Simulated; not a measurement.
# Ir: the effect of functional

Crystal: Ir.

```
Ir
1.0
     2.76960    0.00000    0.00000
    -1.38480    2.39854    0.00000
     0.00000    0.00000    4.49184
Ir
2
Direct
  0.33333 0.66667 0.25000
  0.66667 0.33333 0.75000
```

This isn't the form of Ir at room conditions, which is fcc.

The cell isn't the ideal one: volume scaled by 1.02.

Alike in all runs:

| Item | Value |
| --- | --- |
| Program | unnamed code |
| Task | single point |
| Potentials or basis | all-electron LAPW, scalar-relativistic |
| Cutoff | 272 eV (chosen from the basis error) |
| Basis error allowed | 0.001 eV/atom |
| k mesh | 11 × 11 × 6 |
| Occupations | fermi-dirac, width 0.05 eV |
| Spin | no spin polarisation |

Question: One run gave: pressure -14.7 GPa. Which functional did it use?
A. PBEsol
B. r2SCAN
C. LDA

Answer: B.

| functional | pressure (GPa) |
| --- | --- |
| LDA | -23.6 |
| PBEsol | -18.4 |
| r2SCAN | -14.7 |

Wall-clock times with 2 atoms in the input: LDA single point, 27 s; PBEsol single point, 31 s; r2SCAN single point, 46 s. They ran on one thread of Intel Xeon at 2.7 GHz. Each time covers all that its run computed. The hosts were shared with other jobs. The program was a development build.
